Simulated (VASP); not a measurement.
# HfPbO3 (Pm-3m) in VASP: settings compared, part 2 of 2

VASP 6.6.1.

### 4 Dielectric tensor, PW91

File INCAR:

```
  PREC = Accurate
  ENCUT = 520
  EDIFF = 1E-8
  ISMEAR = -1
  SIGMA = 0.05
  LREAL = False
  LASPH = True
  NELM = 80
  ALGO = Fast
  ISIF = 2
  LWAVE = False
  LCHARG = False
  GGA = 91
  LEPSILON = True
```

File KPOINTS:

```
regular mesh
0
Gamma
  7 7 7
```

File POSCAR:

```
HfPbO3
1.0
    4.1554810000      0.0000000000      0.0000000000
    0.0000000000      4.1554810000      0.0000000000
    0.0000000000      0.0000000000      4.1554810000
Pb Hf O
1 1 3
Direct
    0.0000000000      0.0000000000      0.0000000000
    0.5000000000      0.5000000000      0.5000000000
    0.5000000000      0.5000000000      0.0000000000
    0.5000000000      0.0000000000      0.5000000000
    0.0000000000      0.5000000000      0.5000000000
```

Potentials or basis: VASP PAW PBE potentials, release 64 (Pb_d, Hf_pv, O).

On the command line:

```console
$ cat potpaw_PBE.64/Pb_d/POTCAR potpaw_PBE.64/Hf_pv/POTCAR potpaw_PBE.64/O/POTCAR > POTCAR
$ mpirun -np 1 vasp_std > vasp.out
```

OUTCAR:

```text
PREC = Accurate
   ENCUT = 520
   EDIFF = 1E-8
   ISMEAR = -1
   LREAL = False
   LASPH = True
   NELM = 80
   ISIF = 2
   GGA = 91
   LEPSILON = True

 ion  position               nearest neighbor table
   1  0.000  0.000  0.000-   3 2.94   4 2.94   5 2.94   4 2.94   5 2.94   3 2.94   5 2.94   5 2.94
                             3 2.94   4 2.94   4 2.94   3 2.94   2 3.60   2 3.60   2 3.60   2 3.60
   2  0.500  0.500  0.500-   3 2.08   4 2.08   5 2.08   3 2.08   4 2.08   5 2.08   1 3.60   1 3.60
                             1 3.60   1 3.60   1 3.60   1 3.60   1 3.60   1 3.60
   3  0.500  0.500  0.000-   2 2.08   2 2.08   1 2.94   1 2.94   1 2.94   1 2.94
   4  0.500  0.000  0.500-   2 2.08   2 2.08   1 2.94   1 2.94   1 2.94   1 2.94
   5  0.000  0.500  0.500-   2 2.08   2 2.08   1 2.94   1 2.94   1 2.94   1 2.94

  LATTYP: Found a simple cubic cell.
 ALAT       =     4.1554810000

  Lattice vectors:

 A1 = (   4.1554810000,   0.0000000000,   0.0000000000)
 A2 = (   0.0000000000,   4.1554810000,   0.0000000000)
 A3 = (   0.0000000000,   0.0000000000,   4.1554810000)

Analysis of symmetry for initial positions (statically):
=====================================================================
 Subroutine PRICEL returns:
 Original cell was already a primitive cell.

[... 800 lines left out ...]
     0.00701  0.00000  0.00000           ( -0.00004  0.00000  0.00000)
     0.00000  0.00701 -0.00000           (  0.00000 -0.00004  0.00000)
    -0.00000  0.00000 -0.01193           (  0.00000  0.00000 -0.00004)

 PIEZOELECTRIC TENSOR FIELD DIRECTION 3  (C/m^2)
 -----------------------------------------------------------------------------
     0.00156  0.00000  0.00000
     0.00000  0.00156 -0.00000
    -0.00000  0.00000 -0.00266

 MACROSCOPIC STATIC DIELECTRIC TENSOR (including local field effects in DFT)
 ------------------------------------------------------
           6.563323     0.000000    -0.000000
           0.000000     6.563323    -0.000000
           0.000000    -0.000000     6.563323
 ------------------------------------------------------

 PIEZOELECTRIC TENSOR (including local field effects)  for field in x, y, z        (e  Angst)
          XX          YY          ZZ          XY          YZ          ZX
  --------------------------------------------------------------------------------
  x     0.00000     0.00000     0.00000     0.00000     0.00000     0.00000
  y     0.00000     0.00000     0.00000     0.00000     0.00000     0.00000
  z     0.00000     0.00000     0.00000     0.00000     0.00000     0.00000

 PIEZOELECTRIC TENSOR (including local field effects)  for field in x, y, z        (C/m^2)
          XX          YY          ZZ          XY          YZ          ZX
  --------------------------------------------------------------------------------
  x     0.00000     0.00000     0.00000     0.00000     0.00000     0.00000
  y     0.00000     0.00000     0.00000     0.00000     0.00000     0.00000
  z     0.00000     0.00000     0.00000     0.00000     0.00000     0.00000

 BORN EFFECTIVE CHARGES (including local field effects) (in |e|, cummulative output)
 ---------------------------------------------------------------------------------
 ion    1
    1     3.90462    -0.00000    -0.00000
    2    -0.00000     3.90462     0.00000
    3     0.00000    -0.00000     3.90462
 ion    2
    1     5.65280     0.00000    -0.00000
    2     0.00000     5.65280     0.00000
    3    -0.00000    -0.00000     5.65280
 ion    3
    1    -2.47711    -0.00000    -0.00000
    2     0.00000    -2.47711     0.00000
    3    -0.00000    -0.00000    -4.60320
 ion    4
    1    -2.47711     0.00000    -0.00000
    2    -0.00000    -4.60320     0.00000
    3    -0.00000    -0.00000    -2.47711
 ion    5
    1    -4.60320    -0.00000    -0.00000
    2     0.00000    -2.47711    -0.00000
    3    -0.00000     0.00000    -2.47711
```

OSZICAR:

```text
N       E                     dE             d eps       ncg     rms          rms(c)
[... 13 lines left out ...]
RMM:   9    -0.117817448223E+01   -0.47073E-04   -0.19730E-05  3650   0.162E-02    0.469E-03
RMM:  10    -0.117818519591E+01   -0.10714E-04   -0.11849E-05  3710   0.743E-03    0.250E-03
RMM:  11    -0.117817130957E+01    0.13886E-04   -0.14837E-05  3711   0.420E-03    0.122E-03
RMM:  12    -0.117816954471E+01    0.17649E-05   -0.13277E-05  3815   0.275E-03    0.159E-04
RMM:  13    -0.117816950794E+01    0.36769E-07   -0.11851E-05  3785   0.219E-03    0.285E-04
RMM:  14    -0.117816877914E+01    0.72880E-06   -0.12223E-05  3091   0.194E-03    0.178E-04
RMM:  15    -0.117816822631E+01    0.55283E-06   -0.11070E-05  3112   0.186E-03    0.416E-05
RMM:  16    -0.117816802105E+01    0.20527E-06   -0.10674E-05  2764   0.182E-03    0.604E-06
```

Results:

| Property | Result |
| --- | --- |
| Band gap on the k mesh | 2.70 eV, indirect (least direct gap 2.83 eV) |
| Electronic dielectric tensor (diagonal) | 6.56 |
| Born charges (mean of the diagonal) | Pb +3.90; Hf +5.65; O -3.19 e |

Levels at points of the mesh, in eV from the valence-band top:
| k point | band 19 | band 20 | band 21 | band 22 | band 23 | band 24 |
| --- | --- | --- | --- | --- | --- | --- |
| (0.00, 0.00, 0.00) | -0.41 | -0.41 | -0.41 | 4.27 | 4.27 | 4.27 |

Electronic dielectric tensor:
```
6.56 0.00 0.00
0.00 6.56 0.00
0.00 0.00 6.56
```

Born effective charge tensors (e):
atom 1, Pb
```
3.90 0.00 0.00
0.00 3.90 0.00
0.00 0.00 3.90
```
atom 2, Hf
```
5.65 0.00 0.00
0.00 5.65 0.00
0.00 0.00 5.65
```
atom 3, O
```
-2.48  0.00  0.00
 0.00 -2.48  0.00
 0.00  0.00 -4.60
```
atom 4, O
```
-2.48  0.00  0.00
 0.00 -4.60  0.00
 0.00  0.00 -2.48
```
atom 5, O
```
-4.60  0.00  0.00
 0.00 -2.48  0.00
 0.00  0.00 -2.48
```

Caveat: the PAW data sets were made with another functional, which shifts forces and pressure a little; spin-orbit coupling is left out, which as a rule narrows the gap of such compounds by several tenths of an eV; an odd mesh through Γ misses points on the zone boundary, where band edges often lie.

### 5 Phonons, LDA+U

File POSCAR:

```
HfPbO3
1.0
    4.1554810000      0.0000000000      0.0000000000
    0.0000000000      4.1554810000      0.0000000000
    0.0000000000      0.0000000000      4.1554810000
Pb Hf O
1 1 3
Cartesian
    0.0000000000      0.0000000000      0.0000000000
    2.0777405000      2.0777405000      2.0777405000
    2.0777405000      2.0777405000      0.0000000000
    2.0777405000      0.0000000000      2.0777405000
    0.0000000000      2.0777405000      2.0777405000
```

File INCAR.step1:

```
SYSTEM = HfPbO3
PREC = Accurate
ENCUT = 680
EDIFF = 1E-8
ISMEAR = -5
SIGMA = 0.05
LREAL = .FALSE.
LASPH = .TRUE.
NELM = 100
ALGO = Normal
ISIF = 3
LWAVE = .FALSE.
LCHARG = .FALSE.
LMAXMIX = 4
LDAU = .TRUE.
LDAUTYPE = 1
LDAUL = -1 2 -1
LDAUU = 0 5.3 0
LDAUJ = 0 0.5 0
LDAUPRINT = 1
GGA = CA
NELECT = 46.1
NBANDS = 47
IBRION = 2
NSW = 40
EDIFFG = -0.002
```

File INCAR.step2:

```
SYSTEM = HfPbO3
PREC = Accurate
ENCUT = 680
EDIFF = 1E-8
ISMEAR = -5
SIGMA = 0.05
LREAL = .FALSE.
LASPH = .TRUE.
NELM = 100
ALGO = Normal
ISIF = 2
LWAVE = .FALSE.
LCHARG = .FALSE.
LMAXMIX = 4
LDAU = .TRUE.
LDAUTYPE = 1
LDAUL = -1 2 -1
LDAUU = 0 5.3 0
LDAUJ = 0 0.5 0
LDAUPRINT = 1
GGA = CA
NELECT = 46.1
NBANDS = 47
IBRION = 6
NFREE = 2
POTIM = 0.015
NSW = 1
```

File KPOINTS:

```
regular mesh
0
G
  6 6 6
  0 0 0
```

Potentials or basis: VASP PAW LDA potentials, release 64 (Pb_d_GW, Hf_sv_GW, O_GW).

On the command line:

```console
$ cat potpaw_LDA.64/Pb_d_GW/POTCAR potpaw_LDA.64/Hf_sv_GW/POTCAR potpaw_LDA.64/O_GW/POTCAR > POTCAR
$ cp INCAR.step1 INCAR
$ mpirun -np 1 vasp_std > vasp.out
$ cp CONTCAR POSCAR
$ cp INCAR.step2 INCAR
$ mpirun -np 1 vasp_std > vasp.out
```

OUTCAR:

```text
SYSTEM = HfPbO3
   PREC = Accurate
   ENCUT = 680
   EDIFF = 1E-8
   ISMEAR = -5
   LREAL = .FALSE.
   LASPH = .TRUE.
   NELM = 100
   ISIF = 2
   GGA = CA
   NELECT = 46.1
   IBRION = 6
   NFREE = 2
   POTIM = 0.015
   NSW = 1

 ion  position               nearest neighbor table
   1  0.000  0.000  0.000-
   2  0.500  0.500  0.500-   3 2.07   4 2.07   5 2.07   3 2.07   4 2.07   5 2.07
   3  0.500  0.500  0.000-   2 2.07   2 2.07
   4  0.500  0.000  0.500-   2 2.07   2 2.07
   5  0.000  0.500  0.500-   2 2.07   2 2.07

[... 1520 lines left out ...]
  x     0.00000     0.00000     0.00000     0.00000     0.00000     0.00000
  y     0.00000     0.00000     0.00000     0.00000     0.00000     0.00000
  z     0.00000     0.00000     0.00000     0.00000     0.00000     0.00000

 Eigenvectors and eigenvalues of the dynamical matrix
 ----------------------------------------------------

   1 f  =   19.095138 THz   119.978288 2PiTHz  636.945230 cm-1    78.971108 meV
             X         Y         Z           dx          dy          dz
      0.000000  0.000000  0.000000     0.001666    0.012468   -0.001811
      2.074118  2.074118  2.074118     0.025269    0.189093   -0.027460
      2.074118  2.074118  0.000000     0.017891    0.133887    0.137056
      2.074118  0.000000  2.074118     0.017891   -0.943796   -0.019443
      0.000000  2.074118  2.074118    -0.126120    0.133887   -0.019443
[... 105 lines left out ...]
  15 f/i=    3.267136 THz    20.528020 2PiTHz  108.979924 cm-1    13.511782 meV
             X         Y         Z           dx          dy          dz
      0.000000  0.000000  0.000000    -0.121793   -0.036060   -0.614665
      2.074118  2.074118  2.074118     0.064636    0.019138    0.326208
      2.074118  2.074118  0.000000     0.092798    0.027476    0.190114
      2.074118  0.000000  2.074118     0.092798    0.011153    0.468336
      0.000000  2.074118  2.074118     0.037670    0.027476    0.468336

 ELASTIC MODULI CONTR FROM IONIC RELAXATION (kBar)
 Direction    XX          YY          ZZ          XY          YZ          ZX
 --------------------------------------------------------------------------------
 XX           0.0000      0.0000      0.0000      0.0000      0.0000      0.0000
 YY           0.0000      0.0000      0.0000      0.0000      0.0000      0.0000
 ZZ           0.0000      0.0000      0.0000      0.0000      0.0000      0.0000
 XY           0.0000      0.0000      0.0000      0.0000      0.0000      0.0000
 YZ           0.0000      0.0000      0.0000      0.0000      0.0000      0.0000
 ZX           0.0000      0.0000      0.0000      0.0000      0.0000      0.0000
 --------------------------------------------------------------------------------
```

These settings aren't checked as converged: the numbers below hold their error.

What came out:

* Relaxed volume: 14.28 Å³/atom
* Relaxed cell: a = 4.148 Å, b = 4.148 Å, c = 4.148 Å, α = 90.00°, β = 90.00°, γ = 90.00°
* Space group after relaxing (to 0.05 Å): Pm-3m (No. 221)
* Highest phonon frequency at Γ, LO-TO splitting left out: 637 cm⁻¹
* Most unstable mode: 109i cm⁻¹

Caveat: the cell is charged against a uniform background, so pressure and absolute levels hang on convention; some modes are imaginary.

### 6 The runs side by side

| task | level | potentials or basis | spin | k mesh | cutoff (eV) | smearing | k mesh for the DOS | occupations for the DOS | gap on the mesh (eV) |
| --- | --- | --- | --- | --- | --- | --- | --- | --- | --- |
| density of states | BLYP | VASP PAW PBE potentials, release 64 (Pb_d, Hf_pv, O) | off | 7 × 7 × 7 | 520 | tetrahedron | - | - | 2.79 |
| density of states | rev-vdW-DF2 | VASP PAW PBE potentials, release 64 (Pb_d, Hf_pv, O_h) | SOC, no magnetisation | 5 × 5 × 5 | 900 | gaussian 0.1 eV | 8 × 8 × 8 | tetrahedron | - |
| dielectric tensor | PW91 | VASP PAW PBE potentials, release 64 (Pb_d, Hf_pv, O) | off | 7 × 7 × 7 | 520 | fermi-dirac 0.05 eV | - | - | 2.70 |

Alike in all rows: cell as given.

Caveats: the PAW data sets were made with another functional, which shifts forces and pressure a little; spin-orbit coupling is left out, which as a rule narrows the gap of such compounds by several tenths of an eV (some runs); an odd mesh through Γ misses points on the zone boundary, where band edges often lie (some runs); the cutoff is under 1.25 times the usual one of these potentials, so pressure, stress and relaxed cells hold a basis-set (Pulay) error (some runs).

Total energies depend on the potentials used, so only differences within one code and one set of settings carry meaning.
